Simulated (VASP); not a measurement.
Crystal: NaFeO2.

```
Fe Na O
1.0
     1.50900    0.87122    5.33705
    -1.50900    0.87122    5.33705
     0.00000   -1.74245    5.33705
Fe Na O
1 1 2
Direct
  0.50000 0.50000 0.50000
  0.00000 0.00000 0.00000
  0.23486 0.23486 0.23486
  0.76514 0.76514 0.76514
```

The cell is a database's computed one.

Base run:

- Program: VASP 6.6.1
- Functional: RPBE
- Potentials or basis: VASP PAW PBE potentials, release 64 (Fe, Na_pv, O)
- Cutoff: 520 eV
- k mesh: 7 × 7 × 7
- Occupations: fermi-dirac, width 0.05 eV
- Spin: collinear spin, ferromagnetic start
- Starting moments: [3.0, 0.0, 0.0, 0.0] μB

Its results: net moment 4.87 μB per cell.

Q: The run is repeated on the same cell with these changes: functional from RPBE to BLYP. What comes out?

A: Net moment 4.57 μB per cell.

Caveats: a cell with one magnetic atom can't hold antiferromagnetic order, which such compounds often take.

Wall times with 4 atoms in the input: RPBE band structure, 5.8 min; BLYP band structure, 6.9 min. They ran on one MPI rank of Intel Xeon Platinum 8559C (Emerald Rapids). Each time covers all that its run computed. The hosts were shared with other jobs.
